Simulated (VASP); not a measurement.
Crystal: MgGeP2.

```
CELL_PARAMETERS angstrom
-2.87964 2.87964 5.31203
2.87964 -2.87964 5.31203
2.87964 2.87964 -5.31203
ATOMIC_POSITIONS crystal
Ge 0.75000 0.25000 0.50000
Ge 0.00000 0.00000 0.00000
P 0.65544 0.12500 0.03044
P 0.09456 0.62500 0.96956
P 0.37500 0.34456 0.46956
P 0.87500 0.90544 0.53044
Mg 0.25000 0.75000 0.50000
Mg 0.50000 0.50000 0.00000
```

The cell comes from a database or a generator and needn't be the stable form of this composition.

| Property | Result |
| --- | --- |
| Program | VASP 6.6.1 |
| Task | relaxation of cell and atoms |
| Functional | PBEsol |
| Dispersion | D4 |
| Potentials or basis | VASP PAW PBE potentials, release 64 (Ge_d, P, Mg) |
| Cutoff | 600 eV |
| k mesh | 5 × 5 × 5 |
| Occupations | fermi-dirac, width 0.05 eV |
| Spin | no spin polarisation |

At the start: pressure -1.4 GPa; volume 22.02 Å³/atom.

Problem. Where does the relaxation end?

Solution. Over 13 steps the energy falls by 2.3 meV/atom and the volume is 21.56 Å³/atom (-2.1 %); space group I-42d (No. 122, to 0.05 Å).

Step by step:
```tsv
step	energy change (eV)	largest force (eV/Å)	pressure (GPa)	volume (Å³)
1	0.0000	0.0269	-1.42	176.20
2	-0.0135	0.0773	0.61	171.27
3	-0.0160	0.0623	0.05	172.65
4	-0.0160	0.0618	0.00	172.72
5	-0.0170	0.0267	-0.03	172.65
6	-0.0175	0.0427	-0.04	172.52
7	-0.0176	0.0220	-0.03	172.56
8	-0.0178	0.0152	0.05	172.41
9	-0.0179	0.0108	0.08	172.31
10	-0.0179	0.0023	0.17	172.12
11	-0.0179	0.0077	0.10	172.23
12	-0.0180	0.0039	0.04	172.36
13	-0.0181	0.0016	0.00	172.46
```

Final structure:
```xyz
8
Lattice="-2.8711 2.8711 5.2305 2.8711 -2.8711 5.2305 2.8711 2.8711 -5.2305" Properties=species:S:1:pos:R:3 pbc="T T T"
Ge    0.0000    2.8711    2.6153
Ge    0.0000    0.0000    0.0000
P    -1.4355    1.6052    3.9229
P     4.3066    1.2659   -1.3076
P     1.2659    1.4355    1.3076
P     1.6052    1.4355    6.5382
Mg    2.8711    0.0000    2.6153
Mg    0.0000    0.0000    5.2305
```

Caveat: the PAW data sets were made with another functional, which shifts forces and pressure a little.

Timing: the PBEsol+D4 cell relaxation behind this (8 atoms in its input) needed 17 min of wall time on one MPI rank of Intel Xeon Platinum 8488C (Sapphire Rapids). Command: `mpirun -np 1 vasp_std > vasp.out`. The host was shared, so the time is rough.
